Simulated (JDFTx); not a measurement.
Here is a JDFTx 1.7.0 (patched build) calculation.

Ni.in

```
lattice \
    0.0000000000     1.7375729330     1.7375729330 \
    1.7375729330     0.0000000000     1.7375729330 \
    1.7375729330     1.7375729330     0.0000000000
latt-scale 1.889726124626 1.889726124626 1.889726124626
coords-type Lattice
ion Ni     0.0000000000     0.0000000000     0.0000000000 1

ion-species pseudo/Ni.upf
elec-cutoff 49
elec-ex-corr gga-PBE
kpoint-folding 13 13 13
elec-smearing Fermi 0.0018374661
elec-n-bands 17
spintype z-spin
initial-magnetic-moments Ni 1
elec-initial-magnetization 3 yes
electronic-SCF nIterations 100 energyDiffThreshold 1e-09
electronic-minimize nIterations 30 energyDiffThreshold 1e-7
converge-empty-states yes
forces-output-coords Cartesian

dump-name run.$VAR
dump End Ecomponents EigStats BandEigs Kpoints Forces Stress
```

Potentials or basis: PseudoDojo-SR-PBE-0.5-standard with smoothed tails.

Launch:

```bash
$ jdftx -c 1 -i Ni.in -o Ni.out
```

Estimate the pressure.

94.9 GPa.

Caveat: the moment is held away from its start; the pressure on the cell as given is tens of GPa; the total moment is fixed, so each spin has its own Fermi level.

The PBE single point behind this needed 59 s on one thread of Intel Xeon 6975P-C (Granite Rapids). The host was shared, so the time is rough.
